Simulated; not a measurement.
ZrPt3, DFT, LDA, PAW with the program's default frozen-core files, scalar-relativistic, run on 1 thread of Arm Neoverse V1 on a shared host.

The geometry is COD entry 1522858, unchecked; take it as a test cell. The listed cell was then made from it by scaling, straining or moving an atom.

Command: `dft run input.yaml --threads 1 --pin off --max-ram 4096MiB --backend cpu --events-out ev --progress --plain --runs-dir out`

```yaml
crystal:
  lattice:
    - [4.0164246111, 0.0, 0.0]
    - [0.0, 4.0164246111, 0.0]
    - [0.0, 0.0, 4.0164246111]
  atoms:
    - { symbol: Zr, position: [0.0, 0.0, 0.0] }
    - { symbol: Pt, position: [0.0, 0.5, 0.5] }
    - { symbol: Pt, position: [0.5, 0.0, 0.5] }
    - { symbol: Pt, position: [0.5, 0.5, 0.0] }
kpoints:
  mp_grid: { grid: [9, 9, 9] }
scf:
  occupations: { method: fermi_dirac, width: 0.08 }
hamiltonian:
  xc: lda
  pseudopotentials: { kind: paw }
output:
  forces: true
  stress: true
  eigenvalues: true
  efg: { contact_densities: true }
```

Task: How large is the problem that the program sets up?

Result: 35 irreducible k-points, 1309 plane waves at Γ, 40 bands.

Task: Estimate the wall time and the peak memory.

Result: 6.6 s of wall time for 6 SCF iterations, with a peak of 0.43 GiB. Times on shared machines scatter by tens of per cent.

Task: And the same cell and mesh by all-electron PAW (datasets made for this crystal), asked for forces, stress, eigenvalues, efg, on the same hardware?

Result: 25 s, peak memory 0.75 GiB.
